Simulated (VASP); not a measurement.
# SiO2 (P3_121) in VASP: notebook

The runs below take SiO2 through dielectric tensor, optical spectrum, with PBE.

Program: VASP 6.6.1. These are calculated values, not measurements. Logs are shortened: lines on timing, memory, paths and dates and some standing lists are left out, and cuts for length are marked.

### 1 The structure

It takes space group P3_121 (No. 152, trigonal). The conventional cell has a = 4.915 Å, b = 4.915 Å, c = 5.431 Å, α = 90.00°, β = 90.00°, γ = 120.00°. Si (site symmetry 2) has 4 O at 1.61 to 1.62 Å as nearest neighbours. Around O (site symmetry 1) lie 2 Si at 1.61 to 1.62 Å.

The cell comes from a database or a generator and needn't be the stable form of this composition.

### 2 Dielectric tensor, PBE

The input, INCAR:

```
ALGO = Normal
EDIFF = 1E-8
ENCUT = 520
GGA = PE
ISIF = 2
ISMEAR = 0
LASPH = True
LCHARG = False
LEPSILON = True
LREAL = False
LWAVE = False
NELM = 80
PREC = Accurate
SIGMA = 0.02
```

The input, KPOINTS:

```
k-points
0
Gamma
  5 5 4
```

The input, POSCAR:

```
SiO2
1.0
    4.9149661767      0.0000000000      0.0000000000
   -2.4574830884      4.2564855678      0.0000000000
    0.0000000000      0.0000000000      5.4313011400
Si O
3 6
Direct
    0.4689114100      0.0000000000      0.3333333333
    0.0000000000      0.4689114100      0.6666666667
    0.5310885900      0.5310885900      0.0000000000
    0.8558288200      0.5866057100      0.8817756867
    0.7307768900      0.1441711800      0.5484423533
    0.4133942900      0.2692231100      0.2151090200
    0.1441711800      0.7307768900      0.4515576467
    0.5866057100      0.8558288200      0.1182243133
    0.2692231100      0.4133942900      0.7848909800
```

Potentials or basis: VASP PAW PBE potentials, release 64 (Si, O).

Run with:

```sh
$ cat potpaw_PBE.64/Si/POTCAR potpaw_PBE.64/O/POTCAR > POTCAR
$ mpirun -np 1 vasp_std > vasp.out
```

OUTCAR:

```text
EDIFF = 1E-8
   ENCUT = 520
   GGA = PE
   ISIF = 2
   ISMEAR = 0
   LASPH = True
   LEPSILON = True
   LREAL = False
   NELM = 80
   PREC = Accurate

 ion  position               nearest neighbor table
   1  0.469  0.000  0.333-   6 1.61   7 1.61   5 1.62   8 1.62   3 3.06   3 3.06   2 3.06   2 3.06

   2  0.000  0.469  0.667-   9 1.61   5 1.61   4 1.62   7 1.62   3 3.06   3 3.06   1 3.06   1 3.06

   3  0.531  0.531  0.000-   4 1.61   8 1.61   9 1.62   6 1.62   2 3.06   2 3.06   1 3.06   1 3.06

   4  0.856  0.587  0.882-   3 1.61   2 1.62
   5  0.731  0.144  0.548-   2 1.61   1 1.62
   6  0.413  0.269  0.215-   1 1.61   3 1.62
   7  0.144  0.731  0.452-   1 1.61   2 1.62
   8  0.587  0.856  0.118-   3 1.61   1 1.62
   9  0.269  0.413  0.785-   2 1.61   3 1.62

  LATTYP: Found a hexagonal cell.
 ALAT       =     4.9149661767
 C/A-ratio  =     1.1050536148

  Lattice vectors:

 A1 = (   4.9149661767,   0.0000000000,   0.0000000000)
 A2 = (  -2.4574830884,   4.2564855678,   0.0000000000)
 A3 = (   0.0000000000,   0.0000000000,   5.4313011400)

Analysis of symmetry for initial positions (statically):
=====================================================================
 Subroutine PRICEL returns:
 Original cell was already a primitive cell.

 Routine SETGRP: Setting up the symmetry group for a
 hexagonal supercell.

 Subroutine GETGRP returns: Found  6 space group operations
 (whereof  2 operations were pure point group operations)
 out of a pool of 24 trial point group operations.

The static configuration has the point symmetry C_2 .
 The point group associated with its full space group is D_3 .

Analysis of symmetry for dynamics (positions and initial velocities):
=====================================================================
 Subroutine PRICEL returns:
 Original cell was already a primitive cell.

 Routine SETGRP: Setting up the symmetry group for a
 hexagonal supercell.

 Subroutine GETGRP returns: Found  6 space group operations
 (whereof  2 operations were pure point group operations)
 out of a pool of 24 trial point group operations.

The dynamic configuration has the point symmetry C_2 .
 The point group associated with its full space group is D_3 .

 Subroutine INISYM returns: Found  6 space group operations
 (whereof  2 operations are pure point group operations),
 and found     1 'primitive' translations

----------------------------------------------------------------------------------------

                                     Primitive cell

  volume of cell :     113.6254

  direct lattice vectors                    reciprocal lattice vectors
     4.914966177  0.000000000  0.000000000     0.203460200  0.117467801  0.000000000
    -2.457483088  4.256485568  0.000000000     0.000000000  0.234935602  0.000000000
     0.000000000  0.000000000  5.431301140     0.000000000  0.000000000  0.184117944

  length of vectors
     4.914966177  4.914966177  5.431301140     0.234935602  0.234935602  0.184117944

  position of ions in fractional coordinates (direct lattice)
     0.468911410  0.000000000  0.333333333
     0.000000000  0.468911410  0.666666667
     0.531088590  0.531088590  0.000000000
     0.855828820  0.586605710  0.881775687
     0.730776890  0.144171180  0.548442353
     0.413394290  0.269223110  0.215109020
     0.144171180  0.730776890  0.451557647
     0.586605710  0.855828820  0.118224313
     0.269223110  0.413394290  0.784890980

  ion indices of the primitive-cell ions
   primitive index   ion index
                 1           1
                 2           2
                 3           3
                 4           4
                 5           5
                 6           6
                 7           7
                 8           8
                 9           9

----------------------------------------------------------------------------------------

 KPOINTS: k-points

Automatic generation of k-mesh.
 Grid dimensions read from file:
 generate k-points for:    5    5    4

 Generating k-lattice:

  Cartesian coordinates                     Fractional coordinates (reciprocal lattice)
[... 64 lines left out ...]
   NUPDOWN=      -1.0000    fix difference up-down
   EMIN   =  10.00;   EMAX   =-10.00  energy-range for DOS
   EFERMI =   0.00;   METHOD = LEGACY
   ISMEAR =     0;   SIGMA  =   0.02  broadening in eV -4-tet -1-fermi 0-gaus
   EFERMI_NEDOS =   21; number of points for ismear=-14 and -15
   IALGO  =     38    algorithm
   IMIX   =      4    mixing-type and parameters
     AMIX     =   0.40;   BMIX     =  1.00
     AMIX_MAG =   1.60;   BMIX_MAG =  1.00
  volume/ion in A,a.u.               =      12.63        85.20
  Fermi-wavevector in a.u.,A,eV,Ry     =   1.228372  2.321287 20.529814  1.508899
  Thomas-Fermi vector in A             =   2.363300
   LORBIT       =      0    0 simple, 1 ext, 2 COOP (PROOUT), +10 PAW based schemes
   GGA     = PE    functional components
   LHFCALC =     F    Hartree Fock is set to
   AEXX    =    0.0000 exact exchange contribution
   IVDW    =     0    specifies the selected vdW correction
   LEPSILON=     T    determine dielectric tensor
   LRPA    =     F    only Hartree local field effects (RPA)
 non-spin polarized calculation
 Gauss-broadening in eV      SIGMA  =   0.02
  energy-cutoff  :      520.00
  volume of cell :      113.63
 maximum number of plane-waves:      3074
 NGX is ok and might be reduce to    40
   NGX = 19   NGY = 19   NGZ = 21

--------------------------------------- Ionic step        1  -------------------------------------------

 number of electron      48.0000003 magnetization

 E-fermi :   1.1649     XC(G=0):  -9.1925

 val. band max:        1.0501942213   @ k =   0.4000   0.2000   0.0000
 cond. band min:       7.0097600430   @ k =   0.0000   0.0000   0.0000
 fundamental gap:      5.9595658217
 Fermi energy:         1.1649032105

 k-point     1 :       0.0000    0.0000    0.0000
  band No.  band energies     occupation
      1     -18.3423      2.00000
      2     -16.8305      2.00000
      3     -16.8305      2.00000
      4     -16.1800      2.00000
      5     -16.1499      2.00000
      6     -16.1499      2.00000
[... 533 lines left out ...]
     28      10.9295      0.00000
     29      11.1401      0.00000

  FORCE on cell =-STRESS in cart. coord.  units (eV):
  Direction    XX          YY          ZZ          XY          YZ          ZX
  --------------------------------------------------------------------------------------
  -------------------------------------------------------------------------------------
  Total        4.0656720      4.0656720      3.9438980     -0.0000000      0.0000000      0.0000000
  in kB       57.3280731     57.3280731     55.6109966     -0.0000000      0.0000000      0.0000000
  external PRESSURE =      56.7557143 kB  Pullay stress =       0.0000000 kB

 VOLUME and BASIS-vectors are now :
 -----------------------------------------------------------------------------
  energy-cutoff  :      520.00
  volume of cell :      113.63
      direct lattice vectors                 reciprocal lattice vectors
     4.914966177  0.000000000  0.000000000     0.203460200  0.117467801  0.000000000
    -2.457483088  4.256485568  0.000000000     0.000000000  0.234935602  0.000000000
     0.000000000  0.000000000  5.431301140     0.000000000  0.000000000  0.184117944

 POSITION                                       TOTAL-FORCE (eV/Angst)
 -----------------------------------------------------------------------------------
      2.30468      0.00000      1.81043         0.006378     -0.000000     -0.000000
     -1.15234      1.99591      3.62087        -0.003189      0.005524      0.000000
      1.30514      2.26057      0.00000        -0.003189     -0.005524      0.000000
      2.76480      2.49688      4.78919         0.104536      0.220782      0.136965
      3.23745      0.61366      2.97876         0.138935     -0.200922      0.136965
      1.37021      1.14594      1.16832        -0.243470     -0.019860      0.136965
     -1.08728      3.11054      2.45255        -0.243470      0.019860     -0.136965
      0.77996      3.64282      0.64211         0.138935      0.200922     -0.136965
      0.30731      1.75961      4.26298         0.104536     -0.220782     -0.136965
 -----------------------------------------------------------------------------------
    total drift:                               -0.000002     -0.000004     -0.000000

  FREE ENERGIE OF THE ION-ELECTRON SYSTEM (eV)
  ---------------------------------------------------
  free  energy   TOTEN  =       -71.0618067877 eV

  energy  without entropy=      -71.0618067877  energy(sigma->0) =      -71.06180679

 HEAD OF MICROSCOPIC STATIC DIELECTRIC TENSOR (INDEPENDENT PARTICLE, excluding Hartree and local field effects)
 ------------------------------------------------------
           2.554849    -0.000000    -0.000000
          -0.000000     2.554849    -0.000000
          -0.000000    -0.000000     2.571384
 ------------------------------------------------------

 Free energy of the ion-electron system (eV)
  ---------------------------------------------------
  ---------------------------------------------------
  free energy    TOTEN  =        -0.50088934 eV

  energy without entropy =       -0.50088934

------------------------ aborting loop because EDIFF is reached ----------------------------------------

--------------------------------------- Ionic step        2  -------------------------------------------

------------------------ aborting loop because EDIFF is reached ----------------------------------------

--------------------------------------- Ionic step        3  -------------------------------------------

 Free energy of the ion-electron system (eV)
  ---------------------------------------------------
  ---------------------------------------------------
  free energy    TOTEN  =        -0.51243334 eV

  energy without entropy =       -0.51243334

------------------------ aborting loop because EDIFF is reached ----------------------------------------

 PIEZOELECTRIC TENSOR FIELD DIRECTION 3  (e Angst)
 -----------------------------------------------------------------------------
     0.00016 -0.00000 -0.00000           (  0.00000 -0.00000  0.00000)
     0.00000  0.00016  0.00000           ( -0.00000  0.00000  0.00000)
     0.00000  0.00000  0.00015           (  0.00000  0.00000 -0.00000)

 PIEZOELECTRIC TENSOR FIELD DIRECTION 3  (C/m^2)
 -----------------------------------------------------------------------------
     0.00002 -0.00000 -0.00000
     0.00000  0.00002  0.00000
     0.00000  0.00000  0.00002

 MACROSCOPIC STATIC DIELECTRIC TENSOR (including local field effects in DFT)
 ------------------------------------------------------
           2.448954    -0.000000    -0.000000
          -0.000000     2.448954    -0.000000
          -0.000000    -0.000000     2.484097
 ------------------------------------------------------

 PIEZOELECTRIC TENSOR (including local field effects)  for field in x, y, z        (e  Angst)
          XX          YY          ZZ          XY          YZ          ZX
  --------------------------------------------------------------------------------
  x    -1.05521     1.05521    -0.00000    -0.00000     0.49389     0.00000
  y    -0.00000     0.00000     0.00000     1.05521     0.00000    -0.49389
  z     0.00000     0.00000     0.00000     0.00000     0.00000     0.00000

 PIEZOELECTRIC TENSOR (including local field effects)  for field in x, y, z        (C/m^2)
          XX          YY          ZZ          XY          YZ          ZX
  --------------------------------------------------------------------------------
  x    -0.14879     0.14879    -0.00000    -0.00000     0.06964     0.00000
  y    -0.00000     0.00000     0.00000     0.14879     0.00000    -0.06964
  z     0.00000     0.00000     0.00000     0.00000     0.00000     0.00000

 BORN EFFECTIVE CHARGES (including local field effects) (in |e|, cummulative output)
 ---------------------------------------------------------------------------------
 ion    1
    1     2.97545    -0.00000    -0.00000
    2    -0.00000     3.63625     0.30101
    3     0.00000    -0.26321     3.43548
 ion    2
    1     3.47105     0.28613    -0.26068
    2     0.28613     3.14065    -0.15051
    3     0.22794     0.13160     3.43548
 ion    3
    1     3.47105    -0.28613     0.26068
    2    -0.28613     3.14065    -0.15051
    3    -0.22794     0.13160     3.43548
 ion    4
    1    -2.24027     0.08307     0.77365
    2     0.02878    -1.06557    -0.06284
    3     0.77509    -0.13483    -1.71774
 ion    5
[... 4 lines left out ...]
    1    -1.31082     0.50784    -0.33241
    2     0.45355    -1.99503     0.70142
    3    -0.27078     0.73866    -1.71774
 ion    7
    1    -1.31082    -0.50784     0.33241
    2    -0.45355    -1.99503     0.70142
    3     0.27078     0.73866    -1.71774
 ion    8
    1    -1.40768     0.50948     0.44124
    2     0.56376    -1.89817    -0.63858
    3     0.50431    -0.60383    -1.71774
 ion    9
    1    -2.24027    -0.08307    -0.77365
    2    -0.02878    -1.06557    -0.06284
    3    -0.77509    -0.13483    -1.71774
```

Run time: 5.5 min. Hardware: 1 thread of Intel Xeon 6975P-C (Granite Rapids), shared host; peak memory 0.5 GiB.

Results:

| Item | Value |
| --- | --- |
| Band gap on the k mesh | 5.96 eV, indirect (least direct gap 6.25 eV) |
| Electronic dielectric tensor (diagonal) | 2.45, 2.45, 2.48 |
| Born charges (mean of the diagonal) | Si +3.35; O -1.67 e |

Electronic dielectric tensor:
```
2.45 0.00 0.00
0.00 2.45 0.00
0.00 0.00 2.48
```

Born effective charge tensors (e):
atom 1, Si
```
 2.98  0.00  0.00
 0.00  3.64  0.30
 0.00 -0.26  3.44
```
atom 2, Si
```
 3.47  0.29 -0.26
 0.29  3.14 -0.15
 0.23  0.13  3.44
```
atom 3, Si
```
 3.47 -0.29  0.26
-0.29  3.14 -0.15
-0.23  0.13  3.44
```
atom 4, O
```
-2.24  0.08  0.77
 0.03 -1.07 -0.06
 0.78 -0.13 -1.72
```
atom 5, O
```
-1.41 -0.51 -0.44
-0.56 -1.90 -0.64
-0.50 -0.60 -1.72
```
atom 6, O
```
-1.31  0.51 -0.33
 0.45 -2.00  0.70
-0.27  0.74 -1.72
```
atom 7, O
```
-1.31 -0.51  0.33
-0.45 -2.00  0.70
 0.27  0.74 -1.72
```
atom 8, O
```
-1.41  0.51  0.44
 0.56 -1.90 -0.64
 0.50 -0.60 -1.72
```
atom 9, O
```
-2.24 -0.08 -0.77
-0.03 -1.07 -0.06
-0.78 -0.13 -1.72
```

Caveat: an odd mesh through Γ misses points on the zone boundary, where band edges often lie.

[end of part 1 of 2]
